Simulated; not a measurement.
The cell is COD entry 1537781, as deposited and not checked against the literature; nothing was relaxed. The listed cell was then made from it by scaling, straining or moving an atom.

PaO: DFT, PBE, all-electron LAPW, scalar-relativistic. What sets it apart from a plain run of this crystal: atom 2 (O) moved by (0.0000, 0.0000, 0.0300) Å.

```yaml
crystal:
  lattice:
    - [0.0, 2.4613, 2.4613]
    - [2.4613, 0.0, 2.4613]
    - [2.4613, 2.4613, 0.0]
  atoms:
    - { symbol: Pa, position: [0.5, 0.5, 0.5] }
    - { symbol: O, position: [0.0060943404, 0.0060943404, -0.0060943404] }
kpoints:
  mp_grid: { grid: [9, 9, 9] }
scf:
  occupations: { method: fermi_dirac, width: 0.03 }
hamiltonian:
  xc: pbe
  pseudopotentials: { kind: all_electron, lapw: { basis_error: 0.00025 } }
output:
  forces: true
  stress: true
  eigenvalues: true
```

Output (standing set-up lines are left out):

```
LAPW: plane waves up to 9.542 Å⁻¹, error target 2.5e-4 eV per atom; small_component_spin mean_spin; O in spheres of 1.063 Å, 8 of its electrons in bands, Dirac shells []; Pa in spheres of 1.369 Å, 45 of its electrons in bands, Dirac shells []
Basis set: ecut = 346.8977114790992 eV, 411 PW (Γ), exchange–correlation at level 2
Symmetry: 8 space group operations
Space group: I4mm (ITA 107), of the structure as read, at distance tolerance 3.1e-5 Å
k-points: 75 of 729 (time reversal used)
iter 1 solved again at ethr=8.68e-3 eV; its pass at ethr=1.00e-1 eV (dr2=4.60e0 eV) is discarded
SCF iter   1: F=—  HF=-741952.768017 eV  |F-HF|=—  |Δ(HF+E_count)|=         —  Δρ=1.05e-1  dr2=4.60e0  ethr=8.68e-3  ⟨swp⟩=2.0  Hψ=16086  notcnv=0
preconditioner: auto → Kerker (q_TF=auto, 3.003 Å⁻¹)  [metal: Δε(μ)=0.016 eV  Ē_g=15.872 eV  σ=0.030 eV  W_gap=0.13  n_scr=14 (ndim 8)  ℏωp=28.0 eV  f_vac=0.000  D(μ)=1.64/eV (n_scr^D=14)]
iter 2 solved again at ethr=7.71e-4 eV; its pass at ethr=8.68e-3 eV (dr2=4.09e-1 eV) is discarded
SCF iter   2: F=—  HF=-741950.310878 eV  |F-HF|=—  |Δ(HF+E_count)|=    2.46e0  Δρ=3.74e-2  dr2=4.09e-1  ethr=7.71e-4  ⟨swp⟩=2.0  Hψ=13501  notcnv=0
SCF iter   3: F=—  HF=-741949.395121 eV  |F-HF|=—  |Δ(HF+E_count)|=   9.16e-1  Δρ=2.95e-2  dr2=4.22e-1  ethr=7.71e-4  ⟨swp⟩=3.0  Hψ=8204  notcnv=0
SCF iter   4: F=—  HF=-741949.331162 eV  |F-HF|=—  |Δ(HF+E_count)|=         —  Δρ=8.07e-3  dr2=8.73e-3  ethr=7.71e-4  ⟨swp⟩=2.0  Hψ=7500  notcnv=0
the basis was enlarged: its passes take 619.0 KiB over the memory plan, 1 of 1 planned eigensolver slots
SCF iter   5: F=—  HF=-741949.316662 eV  |F-HF|=—  |Δ(HF+E_count)|=   1.45e-2  Δρ=6.12e-3  dr2=1.63e-2  ethr=1.65e-5  ⟨swp⟩=3.0  Hψ=8583  notcnv=0
SCF iter   6: F=—  HF=-741949.305409 eV  |F-HF|=—  |Δ(HF+E_count)|=   1.13e-2  Δρ=4.65e-3  dr2=1.09e-2  ethr=1.65e-5  ⟨swp⟩=2.0  Hψ=7753  notcnv=0
SCF iter   7: F=—  HF=-741949.300711 eV  |F-HF|=—  |Δ(HF+E_count)|=   4.70e-3  Δρ=1.80e-3  dr2=1.61e-3  ethr=1.65e-5  ⟨swp⟩=2.0  Hψ=7751  notcnv=0
SCF iter   8: F=—  HF=-741949.299887 eV  |F-HF|=—  |Δ(HF+E_count)|=   8.24e-4  Δρ=3.48e-4  dr2=4.50e-5  ethr=3.04e-6  ⟨swp⟩=2.0  Hψ=7760  notcnv=0
SCF iter   9: F=—  HF=-741949.299890 eV  |F-HF|=—  |Δ(HF+E_count)|=   2.76e-6  Δρ=9.79e-5  dr2=2.97e-6  ethr=8.49e-8  ⟨swp⟩=2.0  Hψ=7758  notcnv=0
SCF iter  10: F=—  HF=-741949.299887 eV  |F-HF|=—  |Δ(HF+E_count)|=   2.93e-6  Δρ=2.34e-5  dr2=1.80e-7  ethr=5.61e-9  ⟨swp⟩=2.0  Hψ=7756  notcnv=0
SCF iter  11: F=-741949.299886 eV  HF=-741949.299886 eV  |F-HF|=1.90e-8  |Δ(HF+E_count)|=   1.25e-7  Δρ=7.88e-6  dr2=2.46e-8  ethr=3.40e-10  ⟨swp⟩=2.0  Hψ=7756  notcnv=0
SCF 1 converged in 11 iterations: F = -741949.299886 eV  dr2 = 2.46e-8
SCF converged after 11 iterations
Free energy (F): -741949.299886 eV
Harris-Foulkes:  -741949.299886 eV  (|F-HF|=1.90e-8)
Internal energy: -741949.289125 eV  (E = F + TS)
E sigma→0 (E₀):  -741949.294506 eV
Entropy (-TS):   -0.010762 eV (-5.381 meV/atom)
Fermi energy:    26.059855 eV
--- Per-component energies (eV) ---
  E_band       = -7426.637379
  E_kinetic    = 889843.927393
  E_xc         = -12923.765647
  E_electrostatic = -1618869.450871  (all electrons and nuclei)
  E_smearing   = -0.010762  (= −TS)
  E_closure    = 0.000000  (closes the sum)
  E_atoms      = -741931.091663  (free atoms, spherical and without spin; not in F)
  Σ components = -741949.299886   (vs F -741949.299886, Δ=0.00e0)
  Basis errors (estimates in eV, not in F): energy 9.3e-5 per atom: plane waves 8.3e-5 (4.3e-5 summed), levels above the bands 6.9e-50, relativity 2.2e-8, radial functions 1.0e-5, core shells 2.3e-9; eigenvalues (radial functions only) 2.6e-7; not estimated: angular momenta, meshes, grids; target (lapw.basis_error) 2.5e-4; muffin-tin radii O 1.063 Å, Pa 1.369 Å
--- Forces (eV/Å), atoms counted from 1 ---
  atom   1  Pa     0.00000000     0.00000000     0.18609419
  atom   2  O     -0.00000000     0.00000000    -0.18610828
  max |Σ_I F_I| component: 1.41e-5 eV/Å
--- Stress (GPa, compression-positive) ---
        2.004251       0.000000       0.000000
        0.000000       2.004251       0.000000
        0.000000       0.000000       2.026767
  P = ⅓ Tr σ = 2.0118 GPa (20.118 kbar)
--- Band table (eV; the first three rows and the last of 75) ---
  k-point 0: bands = ["-482.6126", "-320.5548", "-320.5548", "-320.5546", "-320.5482", "-320.5480", "-320.5480", "-320.5356", "-265.5579", "-168.2609", "-168.2609", "-168.2605", "-64.4752", "-64.4745", "-64.4381", "-64.4381", "-64.4380", "-16.4016", "5.0772", "8.0272", "8.0272", "8.0281", "19.7614", "19.7614", "19.7632", "25.0340", "25.1969", "26.1496", "26.1496", "26.1504", "27.7193", "27.7196", "27.7196", "28.2006", "28.2221", "28.2221"]
  k-point 1: bands = ["-482.6126", "-320.5548", "-320.5548", "-320.5546", "-320.5482", "-320.5480", "-320.5480", "-320.5356", "-265.5579", "-168.2609", "-168.2609", "-168.2605", "-64.4752", "-64.4745", "-64.4380", "-64.4380", "-64.4379", "-16.3696", "4.6950", "7.9996", "8.0030", "8.2666", "19.3957", "19.5841", "19.5880", "24.6574", "25.9521", "26.1437", "26.1473", "26.7068", "27.7259", "27.7260", "27.7274", "28.1399", "28.1468", "28.2594"]
  k-point 2: bands = ["-482.6126", "-320.5548", "-320.5548", "-320.5546", "-320.5482", "-320.5480", "-320.5480", "-320.5356", "-265.5579", "-168.2609", "-168.2609", "-168.2605", "-64.4751", "-64.4745", "-64.4379", "-64.4378", "-64.4378", "-16.2873", "3.9118", "7.9399", "7.9427", "8.6759", "18.6844", "19.1726", "19.1764", "24.4862", "26.1387", "26.1398", "27.0200", "27.4848", "27.5007", "27.7429", "27.7551", "28.6512", "28.7006", "28.7504"]
  k-point 74: bands = ["-482.6126", "-320.5548", "-320.5548", "-320.5546", "-320.5482", "-320.5480", "-320.5480", "-320.5356", "-265.5579", "-168.2609", "-168.2609", "-168.2605", "-64.4748", "-64.4746", "-64.4382", "-64.4369", "-64.4368", "-16.0326", "4.5259", "5.5170", "7.0182", "7.2376", "20.2477", "20.3291", "21.3615", "22.7068", "26.3377", "26.5640", "26.8118", "26.8790", "27.3133", "27.9759", "28.1040", "29.5876", "32.4551", "32.7456"]
```

Where the f shell is localised, expect the real compound to differ from this run without U.

Run time: the run behind this (2 atoms in its input) took 61 s (wall time) on one thread (processor not recorded). The program was a development build.
